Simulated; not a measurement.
Si:

```
Si
1.0
     3.83132    0.00000    0.00000
    -1.91566    3.31802    0.00000
     0.00000    0.00000    6.33262
Si
4
Cartesian
  1.9157 1.1060 5.9336
  0.0000 2.2120 2.7673
  1.9157 1.1060 3.5653
  0.0000 2.2120 0.3990
```

This isn't the form of Si at room conditions, which is diamond.

A run of the program on this cell left the log below. Logs are shortened: lines on timing, memory, paths and dates and some standing lists are left out, and cuts for length are marked.

```text
Warning: RAYON_NUM_THREADS=2 ignored (pool sized by the plan → 2); use --threads N
Engine: dft, x86_64-unknown-linux-gnu
Pseudopotentials: kind: paw
Pseudopotential: Si, paw, valence charge 4, recommended cutoff 420 eV (normal), Si.paw
Functional definition: PBE
  parameter kappa = 0.804
  parameter beta = 0.06672455060314922
  exchange = pbe_x(kappa = kappa, mu = beta*pi^2/3)
  correlation = pbe_c(beta = beta)
Crystal: 4 atoms, lattice volume = 80.503 Å³
Basis set: ecut = 420 eV, 1581 PW (Γ), exchange–correlation on 54×54×96 points (8 copies of the dense FFT grid, shifted against one another)
Bands: 12, of which v1, the nominal top of the filled ones, is band 8 counted from 1 (7 counted from 0)
Symmetry: 24 space group operations
k-points: 34 of 108 (irreducible under 2 space group operations, time reversal used)
Non-local potential: Si, projectors of the file, l = 0: 2, l = 1: 2, l = 2: 2
PAW form: soft (Blöchl's): semilocal exchange-correlation on the pseudo side does not see the compensation charge
PAW one-centre angular grid: Si, 110 points (default); XC on 64 Gauss nodes
Initial density: superposition of atomic densities (neutral atoms: chi_scale 0, normalization atom), corrected by the library's trained network
Initial wavefunctions: pseudopotential atomic-orbital guess
Functional: x = pbe(κ = 0.804, μ = 0.2195149727645171), c = pbe(β = 0.06672455060314922)
SCF iter   1: F=—  HF=-2543.152919 eV  |F-HF|=—  |Δ(HF+E_count)|=         —  Δρ=1.13e-3  dr2=9.56e-4  ethr=1.77e-3  ⟨swp⟩=4.3  Hψ=2370  notcnv=0  defer=55
preconditioner: auto → none  [insulator: Δε(μ)=0.419 eV  Ē_g=7.896 eV  n_scr=10 (ndim 8)  ℏωp=16.6 eV  f_vac=0.000  ε∞_Penn≈5.4]
SCF iter   2: F=—  HF=-2543.153799 eV  |F-HF|=—  |Δ(HF+E_count)|=   8.79e-4  Δρ=4.95e-4  dr2=1.40e-4  ethr=5.98e-6  ⟨swp⟩=2.0  Hψ=1007  notcnv=0  defer=65
SCF iter   3: F=—  HF=-2543.154038 eV  |F-HF|=—  |Δ(HF+E_count)|=   2.40e-4  Δρ=1.03e-4  dr2=5.42e-6  ethr=8.77e-7  ⟨swp⟩=2.0  Hψ=741  notcnv=0  defer=65
SCF iter   4: F=—  HF=-2543.154054 eV  |F-HF|=—  |Δ(HF+E_count)|=   1.57e-5  Δρ=1.26e-5  dr2=1.29e-7  ethr=3.39e-8  ⟨swp⟩=2.0  Hψ=656  notcnv=0  defer=36
SCF iter   5: F=—  HF=-2543.154059 eV  |F-HF|=—  |Δ(HF+E_count)|=   4.49e-6  Δρ=2.08e-6  dr2=3.35e-9  ethr=8.04e-10  ⟨swp⟩=2.0  Hψ=676  notcnv=0  defer=3
SCF iter   6: F=-2543.154059 eV  HF=-2543.154059 eV  |F-HF|=6.87e-11  |Δ(HF+E_count)|=   1.15e-8  Δρ=1.78e-7  dr2=1.82e-11  ethr=1.00e-12  ⟨swp⟩=7.0  Hψ=3039  notcnv=0
SCF 1 converged in 6 iterations: F = -2543.154059 eV  dr2 = 1.82e-11
  greatest PAW one-centre occupation: 0.632 electrons in one spin orbital (limit 2), on the Si atom at site 3 (counted from 0), in its partial waves of l = 0
NSCF: frozen V_eff on 14 k-points
DFPT response loops at Γ: preconditioner auto → Resta (q_TF=auto, 2.084 Å⁻¹)  ε∞=12.0 (no band partly filled); β = 1.00, the filter's whole step (`scf.mixing.beta` (0.50) is not read by the response loops at its default; to damp them type it under 1.00, their step now; it binds the ground state too); Broyden in place of MSR1
── the response to a field inside a basis, on 14×14×8 k-points: an SCF that follows is theirs, and a resumed run solves both again ──
Bands: 9, of which v1, the nominal top of the filled ones, is band 8 counted from 1 (7 counted from 0)
k-points: 224 of 1568 (irreducible under 8 space group operations)
Initial density: handed on by an earlier stage of this run
Initial wavefunctions: pseudopotential atomic-orbital guess (no wavefunctions were taken with the density)
Eigensolver: Dense (224 Hₖ)
SCF iter   1: F=—  HF=-2543.188415 eV  |F-HF|=—  |Δ(HF+E_count)|=         —  Δρ=4.13e-4  dr2=1.59e-4  ethr=1.00e-1
[... 55 lines left out ...]
        -0.00000    0.00000    0.00000
         0.00000    0.00000    0.00000
    site 1:
        -0.00000   -0.00000    0.00000
         0.00000   -0.00000   -0.00000
        -0.00000   -0.00000    0.00000
    site 2:
         0.00000    0.00000   -0.00000
        -0.00000    0.00000   -0.00000
         0.00000   -0.00000    0.00000
    site 3:
        -0.00000    0.00000   -0.00000
         0.00000   -0.00000    0.00000
        -0.00000    0.00000    0.00000
  Z* charge neutrality: 3.349e-3 e pre-enforcement
  solved inside a basis spanned on kpoints, on 14×14×8 k-points, its susceptibility summed on 18×18×10: ε∞ is read to err by 4.9e-2, Z* by 5.3e-3 e (field_mesh: kpoints solves on kpoints)
  optical modes at Γ without the LO–TO term, one row a degenerate level:
      ω (cm⁻¹)  modes    IR ((D/Å)²/amu)
         96.59      2             0.0000
        373.45      1             0.0000
        409.70      1             0.0000
        489.38      2             0.0000
        506.50      2             0.0000
        507.33      1             0.0000
  optical modes at Γ + LO–TO along q̂ = [1.0000, 0.0000, 0.0000]:
      ω (cm⁻¹)  modes    IR ((D/Å)²/amu)
         96.59      2             0.0000
        373.45      1             0.0000
        409.70      1             0.0000
        489.38      2             0.0000
        506.50      2             0.0000
        507.33      1             0.0000
  optical modes at Γ + LO–TO along q̂ = [0.0000, 1.0000, 0.0000]:
      ω (cm⁻¹)  modes    IR ((D/Å)²/amu)
         96.59      2             0.0000
        373.45      1             0.0000
        409.70      1             0.0000
        489.38      2             0.0000
        506.50      2             0.0000
        507.33      1             0.0000
  optical modes at Γ + LO–TO along q̂ = [0.0000, 0.0000, 1.0000]:
      ω (cm⁻¹)  modes    IR ((D/Å)²/amu)
         96.59      2             0.0000
        373.45      1             0.0000
        409.70      1             0.0000
        489.38      2             0.0000
        506.50      2             0.0000
        507.33      1             0.0000
```

Write the input and the command behind it.

Phonons with PBE, no spin polarisation. The files as run (others can give the same):

input.yaml
```yaml
crystal:
  lattice:
    - [3.8313174605, 0.0, 0.0]
    - [-1.9156587303, 3.3180182508, 0.0]
    - [0.0, 0.0, 6.3326220002]
  atoms:
    - { symbol: Si, position: [0.6666666667, 0.3333333333, 0.9369905] }
    - { symbol: Si, position: [0.3333333333, 0.6666666667, 0.4369905] }
    - { symbol: Si, position: [0.6666666667, 0.3333333333, 0.5630095] }
    - { symbol: Si, position: [0.3333333333, 0.6666666667, 0.0630095] }
hamiltonian:
  xc: pbe
  pseudopotentials: { kind: paw }
kpoints:
  mp_grid: { grid: [6, 6, 3] }
scf:
  occupations: { method: fixed }
phonons:
  method: dfpt
  dielectric: true
  rigid_motions: translations
```

Potentials or basis: built-in PAW.
Command:
```sh
$ dft run input.yaml --threads 2 --pin off --max-ram 5632MiB --backend cpu --events-out ev --progress --plain --runs-dir out
```
